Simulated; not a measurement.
**Two inputs for Be2GeO4**

Cell: a computed structure from the Materials Project (it need not be an observed phase), taken as it stands.

```cif
data_Be2GeO4
_symmetry_space_group_name_H-M 'R-3:H'
_symmetry_Int_Tables_number 148
_cell_length_a 12.7621
_cell_length_b 12.7621
_cell_length_c 8.4426
_cell_angle_alpha 90.000
_cell_angle_beta 90.000
_cell_angle_gamma 120.000
loop_
_atom_site_label
_atom_site_type_symbol
_atom_site_symmetry_multiplicity
_atom_site_Wyckoff_symbol
_atom_site_fract_x
_atom_site_fract_y
_atom_site_fract_z
Be1 Be 18 f 0.1245 0.4730 0.5827
Be3 Be 18 f 0.0197 0.2141 0.5852
Ge Ge 18 f 0.0182 0.2127 0.2504
O19 O 18 f 0.7865 0.2433 0.4080
O20 O 18 f 0.0074 0.3356 0.5836
O23 O 18 f 0.0949 0.2139 0.4252
O24 O 18 f 0.0809 0.2059 0.7501
```

One atom of each set is listed; the run and its k-mesh use a cell of 42 atoms with edges of 7.89, 7.89, 7.89 Å.

Reference run. All values are calculated (DFT, PBE, plane waves and PAW, scalar-relativistic, 420 eV cutoff, Γ-centred 3×3×3 k-points, Fermi–Dirac smearing 0.02 eV), not measured.

Task: The input is changed as follows: `kpoints.mp_grid.grid`: [3, 3, 3] → [2, 2, 2]; `scf.n_extra_bands`: not typed → 16; `total_charge`: not typed → 1. What happens to V_zz (10²¹ V/m²) and η?

Result: 

```json
{"site": "Be1", "V_zz reference": "-0.069", "η reference": "0.42", "V_zz changed": "-0.044", "η changed": "0.63"}
{"site": "Be3", "V_zz reference": "0.13", "η reference": "0.77", "V_zz changed": "0.11", "η changed": "0.67"}
{"site": "Ge", "V_zz reference": "2.47", "η reference": "0.60", "V_zz changed": "2.13", "η changed": "0.47"}
{"site": "O19", "V_zz reference": "9.36", "η reference": "0.93", "V_zz changed": "9.04", "η changed": "0.85"}
{"site": "O20", "V_zz reference": "9.35", "η reference": "0.94", "V_zz changed": "7.73", "η changed": "0.54"}
{"site": "O23", "V_zz reference": "9.26", "η reference": "0.89", "V_zz changed": "9.04", "η changed": "0.81"}
{"site": "O24", "V_zz reference": "8.71", "η reference": "0.91", "V_zz changed": "8.43", "η changed": "0.84"}
```

The largest change of V_zz is on O20, from 9.35 to 7.73. In per cent, |V_zz| changes by -14 on Ge, -17 to -2 on O (all sites that start above 2). Where |V_zz| stays above 0.1, η moves most on O20, from 0.94 to 0.54. The changed cell holds a charge of +1 on a uniform background, so it isn't the neutral crystal. It has an odd number of electrons and no spin polarisation, so the extra carrier is shared by both spins and spread out, where a real one carries spin and can localise. The gap no longer holds the Fermi energy in the changed run, so its gradients also hang on the k-mesh and the smearing. SCF iterations: 8 and 11. In the changed run the k-mesh is coarser than the standard one, so its values aren't converged ones.

On the reference run: At this cell the PBE pressure is 6 GPa, so with PBE the cell would grow if it were relaxed. The entry's cell may itself be off. The largest force is 0.4 eV/Å, so the atoms aren't at the calculated equilibrium and relaxing them would move these values.

Cost: of two timed runs behind this (inputs of 42 atoms), the shorter took 29 s of wall time and the longer 48 s, on one thread of Arm Neoverse V2. Launch command: `dft run input.yaml --threads 1 --pin off --max-ram 2560MiB --backend cpu --events-out ev --progress --plain --runs-dir out`. The hosts were shared with other jobs. The program was a development build.
